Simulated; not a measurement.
# 139La fingerprints of the forms of LaPO4

Computed with an electronic-structure code: DFT, r2SCAN, plane waves and PAW, scalar-relativistic, 500 eV cutoff. Q(139La) = 206.0 mb, I = 7/2. The cells come from the Materials Project (computed, not necessarily observed phases), with the atoms as given. Spin–orbit coupling is left out, which moves gradients at and beside heavy atoms (La) by some per cent and at some sites by far more.

(1) Rank the structures by their largest 139La |C_Q|, smallest first.
A. P2_1/c, 24 atoms in the cell run; La site: 9 O at 2.48–2.79 Å; also 1 O at 3.19 Å
B. P6_222, 18 atoms in the cell run; La site: 8 O at 2.46–2.59 Å

Results:

(1) A (49.3 MHz), B (73.4 MHz).

Of two timed runs behind this, the shorter took 36 s of wall time and the longer 4.2 min, on one thread of Intel Xeon 6975P-C (Granite Rapids), where recorded. Some shared hosts; development build.
